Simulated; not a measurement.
Crystal: GdAg.

```
Gd Ag
1.0
     3.65300    0.00000    0.00000
     0.00000    3.65300    0.00000
     0.00000    0.00000    3.65300
Gd Ag
1 1
Direct
  0.50000 0.50000 0.50000
  0.00000 0.00000 0.00000
```

Base run:

```yaml
Program: an electronic-structure code
Functional: PBEsol
Potentials_or_basis: all-electron LAPW, scalar-relativistic
Cutoff: 203 eV (chosen from the basis error)
Basis_error_allowed: 0.001 eV/atom
k_mesh: 7 × 7 × 7
Occupations: fermi-dirac, width 0.05 eV
Spin: collinear spin, ferromagnetic start
Starting_moments: "[7.0, 0.0] μB"
Hubbard_terms: Ag d U = 4 eV, Gd f U = 4 eV
```

Its results: band gap on the k mesh none (metal or under the smearing width); pressure -0.4 GPa; net moment 7.74 μB per cell; site moments Gd +7.42; Ag +0.10 μB.

Q: The run is repeated on the same cell with these changes: hubbard terms from Ag d U = 4 eV, Gd f U = 4 eV to Ag d U = 2 eV, Gd f U = 2 eV. What comes out?

A: Band gap on the k mesh none (metal or under the smearing width); pressure -1.5 GPa; net moment 7.66 μB per cell; site moments Gd +7.36; Ag +0.10 μB.

Caveats: the magnetic state may not be the lowest; an open f shell can end in a state above the lowest; U is the effective U less J, on atomic orbitals that reach past the spheres; spin-orbit coupling is left out, which moves the levels of the heavy elements.

Of two timed runs behind this (inputs of 2 atoms), the shorter needed 73 s of wall time and the longer 75 s, on 2 threads of Intel Xeon at 2.5 GHz (Skylake/Cascade Lake). Launch command: `dft run input.yaml --threads 2 --pin off --max-ram 6144MiB --backend cpu --events-out ev --progress --plain --runs-dir out`. The hosts were shared, so the times are rough. The program was a development build.
